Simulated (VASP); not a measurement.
Here is a VASP 6.6.1 calculation.

INCAR

```
SYSTEM = TaS2
ALGO = Fast
EDIFF = 1E-7
ENCUT = 520
GGA = PE
ISIF = 2
ISMEAR = 0
LASPH = .True.
LCHARG = .True.
LELF = .True.
LREAL = .False.
LWAVE = .False.
NELM = 100
PREC = Accurate
SIGMA = 0.02
```

Contents of KPOINTS:

```
k-points
0
Gamma
  9 9 9
  0 0 0
```

File POSCAR:

```
TaS2
1.0
    1.6688130158      0.9634896439      6.3284135830
   -1.6688130158      0.9634896439      6.3284135830
    0.0000000000     -1.9269792878      6.3284135830
Ta S
1 2
Direct
    0.1667489900      0.1667489900      0.1667489900
    0.4184459300      0.4184459300      0.4184459300
    0.5818050800      0.5818050800      0.5818050800
```

Potentials or basis: VASP PAW PBE potentials, release 64 (Ta_pv, S).

Command:

```sh
$ cat potpaw_PBE.64/Ta_pv/POTCAR potpaw_PBE.64/S/POTCAR > POTCAR
$ mpirun -np 1 vasp_std > vasp.out
```

What does it give for the largest force?

0.199 eV/Å.

Estimate the band gap on the k mesh.

none (metal or under the smearing width).

Predict the pressure.

1.3 GPa.

Forces in eV/Å, atoms in the order of the input:
```
Ta   0.000  0.000  0.002
S    0.000  0.000 -0.199
S    0.000  0.000  0.198
```

The run has no spin-orbit coupling, so splittings on Ta are missing.

Time and hardware: the VASP run behind this (3 atoms in its input) took 3.3 min of wall time on one MPI rank of Intel Xeon Platinum 8488C (Sapphire Rapids). The host was shared with other jobs.
